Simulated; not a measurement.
Does relaxation matter for the field gradients of GaAsO4?

Start: a refined structure from the COD, taken as it stands.

Space group P3_121 (No. 152); a = 4.9860, c = 11.3750 Å, γ = 120.00°.

| site | Wyckoff | site symmetry | x | y | z |
| --- | --- | --- | --- | --- | --- |
| Ga | 3a | .2. | 0.4498 | 0.0000 | 0.3333 |
| As | 3b | .2. | 0.4496 | 0.0000 | 0.8333 |
| O7 | 6c | 1 | 0.3994 | 0.3094 | 0.3806 |
| O13 | 6c | 1 | 0.3976 | 0.3034 | 0.8749 |

One atom of each set is listed.

Computed with an electronic-structure code: DFT, PBE, plane waves and PAW, scalar-relativistic, 420 eV cutoff, Γ-centred 5×5×2 k-points, Fermi–Dirac smearing 0.02 eV.

The largest force at the start is 2.2 eV/Å. Relaxing the ions at fixed cell moves them by 0.095 Å at most (atom 12, O) and 0.070 Å rms. End positions:

Ga (0.4463, 0.0000, 0.3333)
As (0.4446, 0.0000, 0.8333)
O7 (0.3918, 0.3236, 0.3804)
O13 (0.3900, 0.3006, 0.8693)

```csv
site,moved (Å),first shell before,first shell after,V_zz before (10²¹ V/m²),η before
Ga,0.017,4 O at 1.77–1.78 Å,4 O at 1.84–1.85 Å,-2.32,0.69
As,0.025,4 O at 1.72 Å,4 O at 1.70–1.71 Å,1.24,0.28
O7,0.095,"1 As at 1.72 Å, 1 Ga at 1.77 Å, angle 130°","1 As at 1.71 Å, 1 Ga at 1.84 Å, angle 126°",14.53,0.42
O13,0.072,"1 As at 1.72 Å, 1 Ga at 1.78 Å, angle 129°","1 As at 1.70 Å, 1 Ga at 1.85 Å, angle 126°",14.72,0.40
```

Q: What are V_zz and η after the relaxation?

A: 

```json
{"site": "Ga", "V_zz after": "-1.96", "η after": "0.46", "change of V_zz": "+0.36"}
{"site": "As", "V_zz after": "-0.78", "η after": "0.06", "change of V_zz": "–"}
{"site": "O7", "V_zz after": "13.79", "η after": "0.59", "change of V_zz": "-0.74"}
{"site": "O13", "V_zz after": "13.88", "η after": "0.51", "change of V_zz": "-0.84"}
```

The largest change of V_zz along a kept axis is on O13, from 14.72 to 13.88. The whole tensor moves most on O7, by 1.43 along its most changed direction. In per cent, |V_zz| changes by -16 on Ga, -6 to -5 on O (all sites that start above 0.5, bar those whose gradient vanishes or changes sign or whose main axis turns by over 40°). Where |V_zz| stays above 0.1 and the axes keep their order, η moves most on Ga, from 0.69 to 0.46. On As the largest principal value lies along another axis in the second run, so the two V_zz can't be compared directly.

Run times: of two timed runs behind this (inputs of 18 atoms), the shorter took 37 s of wall time and the longer 89 s, on one thread of Arm Neoverse V2. Launch command: `dft run input.yaml --threads 1 --pin off --max-ram 2560MiB --backend cpu --events-out ev --progress --plain --runs-dir out`. The hosts were shared, and the program was a development build.
